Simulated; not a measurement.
# GeSe (Pnma): notebook

Aim: see how the results for GeSe move with the level of theory and the settings. Levels: PBEsol, BLYP, rPW86-PBE. Tasks: band structure, single point, equation of state.

Everything below comes from runs of the program. Logs are shortened: lines on timing, memory, paths and dates and some standing lists are left out, and cuts for length are marked.

## (1) The structure

It takes space group Pnma (No. 62, orthorhombic). The conventional cell has a = 10.790 Å, b = 3.820 Å, c = 4.380 Å, α = 90.00°, β = 90.00°, γ = 90.00°. Around Se (site symmetry m) lie 3 Ge at 2.54 to 2.58 Å. Ge (site symmetry m) has 3 Se at 2.54 to 2.58 Å as nearest neighbours.

## (2) Band structure, PBEsol

File input.yaml:

```yaml
crystal:
  lattice:
    - [10.79, 0.0, 0.0]
    - [0.0, 3.82, 0.0]
    - [0.0, 0.0, 4.38]
  atoms:
    - { symbol: Se, position: [0.148, 0.25, 0.503] }
    - { symbol: Se, position: [0.648, 0.25, 0.997] }
    - { symbol: Se, position: [0.352, 0.75, 0.003] }
    - { symbol: Se, position: [0.852, 0.75, 0.497] }
    - { symbol: Ge, position: [0.879, 0.25, 0.106] }
    - { symbol: Ge, position: [0.379, 0.25, 0.394] }
    - { symbol: Ge, position: [0.621, 0.75, 0.606] }
    - { symbol: Ge, position: [0.121, 0.75, 0.894] }
hamiltonian:
  xc: pbesol
  pseudopotentials: { kind: paw }
kpoints:
  mp_grid: { grid: [3, 7, 6] }
  band_path:
    path:
      - [[0.0, 0.0, 0.0], [0.0, 0.5, 0.0], [0.0, 0.5, 0.5], [0.0, 0.0, 0.5], [0.0, 0.0, 0.0], [0.5, 0.0, 0.0], [0.5, 0.5, 0.0], [0.5, 0.5, 0.5], [0.5, 0.0, 0.5], [0.5, 0.0, 0.0]]
      - [[0.0, 0.0, 0.5], [0.5, 0.0, 0.5]]
      - [[0.5, 0.5, 0.0], [0.0, 0.5, 0.0]]
      - [[0.0, 0.5, 0.5], [0.5, 0.5, 0.5]]
    npoints: 10
scf:
  occupations: { method: fermi_dirac, width: 0.05 }
  n_extra_bands: 20
output:
  forces: true
  stress: true
  eigenvalues: true
  fatbands: true
```

Potentials or basis: built-in PAW.

Launch:

```
> dft run input.yaml --threads 2 --pin off --max-ram 5120MiB --backend cpu --events-out ev --progress --plain --runs-dir out
```

What it wrote:

```text
Warning: RAYON_NUM_THREADS=2 ignored (pool sized by the plan → 2); use --threads N
scf.n_extra_bands = 20 over 60 filled bands (N_el = 120.0): the run solves 80 bands
Engine: dft, aarch64-unknown-linux-gnu
Pseudopotentials: kind: paw
Pseudopotential: Se, paw, valence charge 16, recommended cutoff 420 eV (normal), Se.paw
Pseudopotential: Ge, paw, valence charge 14, recommended cutoff 420 eV (normal), Ge.paw
Functional definition: PBEsol
  exchange = pbesol_x
  correlation = pbesol_c
Crystal: 8 atoms, lattice volume = 180.534 Å³
Basis set: ecut = 420 eV, 3547 PW (Γ), exchange–correlation on 150×54×60 points (8 copies of the dense FFT grid, shifted against one another)
Bands: 80, of which v1, the nominal top of the filled ones, is band 60 counted from 1 (59 counted from 0)
Symmetry: 8 space group operations
Space group: Pnma (ITA 62), of the structure as read, at distance tolerance 5.7e-5 Å
k-points: 32 of 126
Non-local potential: Se, projectors of the file, l = 0: 2, l = 1: 2, l = 2: 3, l = 3: 1
Non-local potential: Ge, projectors of the file, l = 0: 2, l = 1: 2, l = 2: 3, l = 3: 1
PAW form: soft (Blöchl's): semilocal exchange-correlation on the pseudo side does not see the compensation charge
PAW frozen core: Se, regenerated for the run's functional, and the local potential with it (the file was generated under x = pbe(κ = 0.804, μ = 0.2195149727645171), c = pbe(β = 0.06672455060314922))
PAW frozen core: Ge, regenerated for the run's functional, and the local potential with it (the file was generated under x = pbe(κ = 0.804, μ = 0.2195149727645171), c = pbe(β = 0.06672455060314922))
PAW one-centre angular grid: Se, 590 points (default); XC on 64 Gauss nodes
PAW one-centre angular grid: Ge, 590 points (default); XC on 64 Gauss nodes
Initial density: superposition of atomic densities (neutral atoms: chi_scale 0, normalization atom), corrected by the library's trained network
Initial wavefunctions: pseudopotential atomic-orbital guess
Functional: x = pbesol(κ = 0.804, μ = 0.12345679012345678), c = pbesol(β = 0.046)
SCF iter   1: F=—  HF=-38712.658301 eV  |F-HF|=—  |Δ(HF+E_count)|=         —  Δρ=2.60e-3  dr2=1.90e-2  ethr=1.77e-3  ⟨swp⟩=5.7  Hψ=9348  notcnv=0  defer=109
preconditioner: auto → Resta (q_TF=auto, 2.549 Å⁻¹)  ε∞=2.4  [insulator: Δε(μ)=0.554 eV  Ē_g=20.567 eV  σ=0.050 eV  W_gap=0.99  n_scr=56 (ndim 8)  ℏωp=24.7 eV  f_vac=0.000  D(μ)=0.00/eV (n_scr^D=0)  ε∞_Penn≈2.4]
SCF iter   2: F=—  HF=-38712.651191 eV  |F-HF|=—  |Δ(HF+E_count)|=   7.11e-3  Δρ=1.33e-3  dr2=5.00e-3  ethr=1.58e-5  ⟨swp⟩=2.5  Hψ=4491  notcnv=0  defer=229
SCF iter   3: F=—  HF=-38712.650499 eV  |F-HF|=—  |Δ(HF+E_count)|=   6.91e-4  Δρ=4.52e-4  dr2=4.41e-4  ethr=4.17e-6  ⟨swp⟩=2.0  Hψ=2631  notcnv=0  defer=229
SCF iter   4: F=—  HF=-38712.650433 eV  |F-HF|=—  |Δ(HF+E_count)|=   6.60e-5  Δρ=1.09e-4  dr2=2.19e-5  ethr=3.67e-7  ⟨swp⟩=2.0  Hψ=3473  notcnv=0  defer=229
SCF iter   5: F=—  HF=-38712.650426 eV  |F-HF|=—  |Δ(HF+E_count)|=   7.37e-6  Δρ=3.52e-5  dr2=1.43e-6  ethr=1.83e-8  ⟨swp⟩=2.0  Hψ=4113  notcnv=0  defer=229
SCF iter   6: F=-38712.650427 eV  HF=-38712.650427 eV  |F-HF|=2.91e-10  |Δ(HF+E_count)|=   9.87e-7  Δρ=6.96e-6  dr2=8.18e-8  ethr=8.33e-11  ⟨swp⟩=8.2  Hψ=12648  notcnv=0
SCF 1 converged in 6 iterations: F = -38712.650427 eV  dr2 = 8.18e-8
NSCF: frozen V_eff on 124 k-points
SCF converged after 6 iterations
Free energy (F): -38712.650427 eV
Harris-Foulkes:  -38712.650427 eV  (|F-HF|=2.91e-10)
Internal energy: -38712.650363 eV  (E = F + TS)
E sigma→0 (E₀):  -38712.650395 eV
Entropy (-TS):   -0.000064 eV (-0.008 meV/atom)
Fermi energy:    9.070508 eV
--- Per-component energies (eV) ---
  E_band       = -2068.498550
  E_kinetic    = 913.061634
  E_local      = -18650.857876  (includes V_loc(G=0)·N_el)
  E_nonlocal   = -706.181290
  E_hartree    = 8686.419210
  E_xc         = -712.623127
  E_vxc        = -649.780602  (∫ρ·V_xc dr)
  E_paw        = -15369.262924  (= ΣΔE_a)
  E_vpaw       = -347.575493  (= ΣTr[D̂ρ^β])
  E_aug_tail   = -0.001235  (compensation charges beyond the density's cutoff)
  E_ewald      = -12880.910302
  E_core_change = 7.705547  (= ΣΔE_core)
  E_smearing   = -0.000064  (= −TS)
  E_closure    = -0.000000  (closes the sum)
  Σ components = -38712.650427   (vs F -38712.650427, Δ=0.00e0)
--- Forces (eV/Å), atoms counted from 1 ---
  atom   1  Se    -0.19974033    -0.00000000     0.01544582
  atom   2  Se    -0.19974033     0.00000000    -0.01544582
  atom   3  Se     0.19974033    -0.00000000     0.01544582
  atom   4  Se     0.19974033     0.00000000    -0.01544582
  atom   5  Ge     0.12662513    -0.00000000     0.02147058
  atom   6  Ge     0.12662513     0.00000000    -0.02147058
  atom   7  Ge    -0.12662513    -0.00000000     0.02147058
  atom   8  Ge    -0.12662513     0.00000000    -0.02147058
  max |Σ_I F_I| component: 5.55e-17 eV/Å
--- Stress (GPa, compression-positive) ---
        0.520590       0.000000       0.000000
        0.000000      -0.098956      -0.000000
        0.000000      -0.000000      -0.730552
  P = ⅓ Tr σ = -0.1030 GPa (-1.030 kbar)
--- Band table (eV; the first three rows and the last of 32) ---
  k-point 0: bands = ["-38.9225", "-38.9224", "-38.9224", "-38.9222", "-38.9215", "-38.9214", "-38.9210", "-38.9209", "-38.8897", "-38.8895", "-38.8893", "-38.8891", "-38.8832", "-38.8830", "-38.8829", "-38.8828", "-38.8738", "-38.8737", "-38.8732", "-38.8731", "-15.7956", "-15.7927", "-15.7915", "-15.7906", "-15.7899", "-15.7896", "-15.7889", "-15.7880", "-15.7648", "-15.7647", "-15.7600", "-15.7585", "-15.7580", "-15.7571", "-15.7432", "-15.7406", "-15.7401", "-15.7399", "-15.7373", "-15.7366", "-5.9029", "-5.5157", "-4.4250", "-3.7980", "0.5248", "1.2366", "2.7614", "3.3410", "3.3685", "4.8222", "5.0122", "5.1886", "5.3328", "5.8014", "6.7061", "6.8818", "7.4313", "7.6471", "7.9257", "8.6632", "9.3458", "11.3402", "11.4205", "11.4726", "11.7707", "12.1711", "12.2175", "13.0102", "13.6579", "14.1034", "14.4658", "14.8329", "15.4739", "15.6350", "15.8672", "16.3619", "16.3712", "17.4027", "17.5999", "17.6013"]
  k-point 1: bands = ["-38.9225", "-38.9224", "-38.9224", "-38.9222", "-38.9214", "-38.9213", "-38.9210", "-38.9209", "-38.8897", "-38.8894", "-38.8893", "-38.8891", "-38.8832", "-38.8830", "-38.8829", "-38.8828", "-38.8738", "-38.8737", "-38.8732", "-38.8731", "-15.7952", "-15.7924", "-15.7918", "-15.7908", "-15.7903", "-15.7897", "-15.7890", "-15.7883", "-15.7640", "-15.7637", "-15.7599", "-15.7585", "-15.7580", "-15.7573", "-15.7430", "-15.7406", "-15.7403", "-15.7396", "-15.7377", "-15.7369", "-5.7665", "-5.3872", "-4.4239", "-3.8621", "0.1142", "1.0803", "2.0224", "2.7838", "3.4491", "5.1233", "5.4976", "5.6303", "5.9512", "5.9513", "6.7749", "7.2702", "7.4248", "7.4481", "8.1123", "8.5773", "9.4889", "10.7955", "11.3500", "11.4532", "11.5948", "11.7187", "12.5640", "12.6564", "12.9433", "13.7757", "14.1931", "14.2008", "15.1275", "15.6642", "15.6812", "16.4008", "16.8074", "17.1494", "17.5043", "18.2656"]
  k-point 2: bands = ["-38.9225", "-38.9224", "-38.9224", "-38.9223", "-38.9213", "-38.9212", "-38.9211", "-38.9210", "-38.8896", "-38.8894", "-38.8893", "-38.8891", "-38.8831", "-38.8830", "-38.8829", "-38.8828", "-38.8737", "-38.8735", "-38.8734", "-38.8733", "-15.7941", "-15.7921", "-15.7916", "-15.7915", "-15.7912", "-15.7897", "-15.7896", "-15.7889", "-15.7620", "-15.7616", "-15.7594", "-15.7588", "-15.7584", "-15.7579", "-15.7424", "-15.7409", "-15.7403", "-15.7390", "-15.7386", "-15.7375", "-5.3903", "-5.0318", "-4.5301", "-4.1092", "-0.3287", "0.7613", "0.8853", "1.9049", "3.8961", "5.5046", "5.9531", "6.3576", "6.5386", "6.7820", "6.8364", "7.1558", "7.2764", "8.2110", "8.2539", "8.7653", "9.7995", "10.1148", "10.3124", "10.8093", "11.0784", "11.6951", "11.8821", "11.9728", "12.4736", "13.0164", "13.6660", "14.8593", "15.3991", "15.9145", "16.8098", "16.8503", "16.8817", "17.3983", "18.1585", "18.2383"]
  k-point 31: bands = ["-38.9225", "-38.9225", "-38.9225", "-38.9225", "-38.9208", "-38.9208", "-38.9208", "-38.9208", "-38.8894", "-38.8894", "-38.8893", "-38.8893", "-38.8831", "-38.8831", "-38.8831", "-38.8831", "-38.8733", "-38.8733", "-38.8733", "-38.8733", "-15.7978", "-15.7978", "-15.7969", "-15.7969", "-15.7839", "-15.7839", "-15.7832", "-15.7832", "-15.7630", "-15.7630", "-15.7611", "-15.7611", "-15.7538", "-15.7538", "-15.7504", "-15.7504", "-15.7357", "-15.7357", "-15.7345", "-15.7345", "-4.1737", "-4.1737", "-4.0724", "-4.0724", "0.6110", "0.6110", "0.9201", "0.9201", "3.5329", "3.5329", "3.9082", "3.9082", "4.6681", "4.6681", "5.1480", "5.1480", "6.8858", "6.8858", "7.3926", "7.3926", "11.1738", "11.1738", "11.7348", "11.7348", "13.4383", "13.4383", "13.6135", "13.6135", "15.0528", "15.0528", "15.6847", "15.6847", "15.9308", "15.9308", "16.4759", "16.4759", "18.2352", "18.2352", "18.9234", "18.9234"]
```

It took 70 s on 2 threads of Arm Neoverse V1, shared host; peak memory 1 GiB.

What came out:

```
Free energy             : -38712.6504 eV
Pressure                : -0.1 GPa
Largest force           : 0.200 eV/Å
Band gap on the k mesh  : 0.58 eV, indirect (least direct gap 0.68 eV)
Band gap along the path : 0.60 eV, indirect (least direct gap 0.68 eV)
```

Forces on the atoms (eV/Å):
```
Se  -0.200  0.000  0.015
Se  -0.200  0.000 -0.015
Se   0.200  0.000  0.015
Se   0.200  0.000 -0.015
Ge   0.127  0.000  0.021
Ge   0.127  0.000 -0.021
Ge  -0.127  0.000  0.021
Ge  -0.127  0.000 -0.021
```

Levels at the corners of the path, in eV from the valence-band top:
| point | band 56 | band 57 | band 58 | band 59 | band 60 | band 61 | band 62 | band 63 | band 64 | band 65 |
| --- | --- | --- | --- | --- | --- | --- | --- | --- | --- | --- |
| Γ | -1.87 | -1.32 | -1.10 | -0.82 | -0.09 | 0.60 | 2.59 | 2.67 | 2.72 | 3.02 |
| X | -2.03 | -1.49 | -1.49 | -1.22 | -1.22 | 1.09 | 1.09 | 1.17 | 1.17 | 1.70 |
| S | -3.48 | -2.28 | -2.28 | -1.56 | -1.56 | 2.93 | 2.93 | 3.25 | 3.25 | 4.86 |
| Y | -1.39 | -1.03 | -1.03 | -0.40 | -0.40 | 1.31 | 1.31 | 2.07 | 2.07 | 2.08 |
| Γ | -1.87 | -1.32 | -1.10 | -0.82 | -0.09 | 0.60 | 2.59 | 2.67 | 2.72 | 3.02 |
| Z | -2.15 | -1.63 | -1.63 | -0.39 | -0.39 | 2.29 | 2.29 | 2.49 | 2.49 | 3.54 |
| U | -2.34 | -1.62 | -1.62 | -1.62 | -1.62 | 1.44 | 1.44 | 1.44 | 1.44 | 2.00 |
| R | -4.12 | -1.49 | -1.49 | -1.49 | -1.49 | 2.51 | 2.51 | 2.51 | 2.51 | 4.89 |
| T | -1.90 | -0.65 | -0.65 | -0.49 | -0.49 | 1.35 | 1.35 | 2.02 | 2.02 | 2.16 |
| Z | -2.15 | -1.63 | -1.63 | -0.39 | -0.39 | 2.29 | 2.29 | 2.49 | 2.49 | 3.54 |
| Y | -1.39 | -1.03 | -1.03 | -0.40 | -0.40 | 1.31 | 1.31 | 2.07 | 2.07 | 2.08 |
| T | -1.90 | -0.65 | -0.65 | -0.49 | -0.49 | 1.35 | 1.35 | 2.02 | 2.02 | 2.16 |
| U | -2.34 | -1.62 | -1.62 | -1.62 | -1.62 | 1.44 | 1.44 | 1.44 | 1.44 | 2.00 |
| X | -2.03 | -1.49 | -1.49 | -1.22 | -1.22 | 1.09 | 1.09 | 1.17 | 1.17 | 1.70 |
| S | -3.48 | -2.28 | -2.28 | -1.56 | -1.56 | 2.93 | 2.93 | 3.25 | 3.25 | 4.86 |
| R | -4.12 | -1.49 | -1.49 | -1.49 | -1.49 | 2.51 | 2.51 | 2.51 | 2.51 | 4.89 |

Caveat: the PAW data sets come from PBE, with cores solved anew for the run's functional, which leaves a small shift of forces and pressure.

[end of part 1 of 2]
